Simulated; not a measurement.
# A series in volume scale on TlI

All results are calculated. Periodic Kohn-Sham DFT of a crystal at fixed atoms, scaled to volume_scale times the given cell; pressure positive in compression, energy less spherical unpolarised free atoms, largest_vzz the field gradient of largest size among the nuclei.

The cell before it is scaled or strained (space group Pm-3m, No. 221):
```
CELL_PARAMETERS angstrom
4.19800 0.00000 0.00000
0.00000 4.19800 0.00000
0.00000 0.00000 4.19800
ATOMIC_POSITIONS crystal
Tl 0.00000 0.00000 0.00000
I 0.50000 0.50000 0.50000
```

Settings of every row: method all-electron LAPW; functional LDA; relativity scalar; k mesh 6x6x6; filling fermi-dirac; smearing width 0.03 eV; basis error target 0.5 meV/atom; nucleus gaussian.

Atom start moment: 0 on all atoms.

Limits: no spin-orbit coupling on heavy atoms.

```
row  volume scale  V (Å³/atom)  pressure (GPa)  energy less free atoms (eV/atom)
  1          0.94       34.772          -0.905                            -3.005
  2          0.96       35.511          -1.371                           -2.9997
  3          0.98       36.251          -1.777                           -2.9925
  4          0.99       36.621           -1.96                           -2.9881
  5             1       36.991           -2.13                           -2.9834
  6          1.01       37.361               ?                                 ?
  7          1.02       37.731          -2.437                           -2.9728
  8          1.04       38.471          -2.703                            -2.961
  9          1.06       39.211          -2.932                           -2.9479
```

Question: what pressure and energy less free atoms should row 6 give?

Worked fit of pressure. Take u = (V_r/V)^(2/3) − 1 with V_r = 36.806 Å³ an atom, which is twice the finite (Eulerian) strain; such expansions in the strain, on which the Birch-Murnaghan equation of state is built, carry the rest volume and the bulk modulus. The shown rows have u = 0.03863, 0.02417, 0.01018, 0.00337, -0.00334, -0.01641, -0.02907, -0.04132. Least squares give pressure = −2.0466 + 25.426 × u + 101.91 × u² + 126 × u³ GPa; a parabola predicts inner rows, each left out in turn, worse (root mean square 0.002 against 0.00037 GPa). All shown rows lie on it to the printed digit. The withheld row has u = -0.00993, so the fit gives −2.0466 + 25.426 × (-0.00993) + 101.91 × (-0.00993)² + 126 × (-0.00993)³ = -2.289 GPa.

The calculation gave -2.289 GPa. The fit meets it to the printed digit.

Worked fit of energy less free atoms. Take u = (V_r/V)^(2/3) − 1 with V_r = 36.806 Å³ an atom, which is twice the finite (Eulerian) strain; such expansions in the strain, on which the Birch-Murnaghan equation of state is built, carry the rest volume and the bulk modulus. The shown rows have u = 0.03863, 0.02417, 0.01018, 0.00337, -0.00334, -0.01641, -0.02907, -0.04132. Least squares give energy less free atoms = −2.98581 − 0.7009 × u + 5.26 × u² eV/atom; a straight line predicts inner rows, each left out in turn, worse (root mean square 0.0027 against 7.3e-05 eV/atom). The rows lie off it by 0.0000, 0.0000, -0.0001, 0.0000, 0.0000, 0.0001, 0.0000, 0.0000. The withheld row has u = -0.00993, so the fit gives −2.98581 − 0.7009 × (-0.00993) + 5.26 × (-0.00993)² = -2.9783 eV/atom.

The calculation gave -2.9783 eV/atom. The fit meets it to the printed digit.

Time and hardware: 9 timed runs behind this (inputs of 2 atoms) took 12 to 29 s of wall time each (median 12 s), on one thread of Arm Neoverse V2. Launch command: `dft run input.yaml --threads 1 --pin off --max-ram 3072MiB --backend cpu --events-out ev --progress --plain --runs-dir out`. The hosts were shared, and the program was a development build.
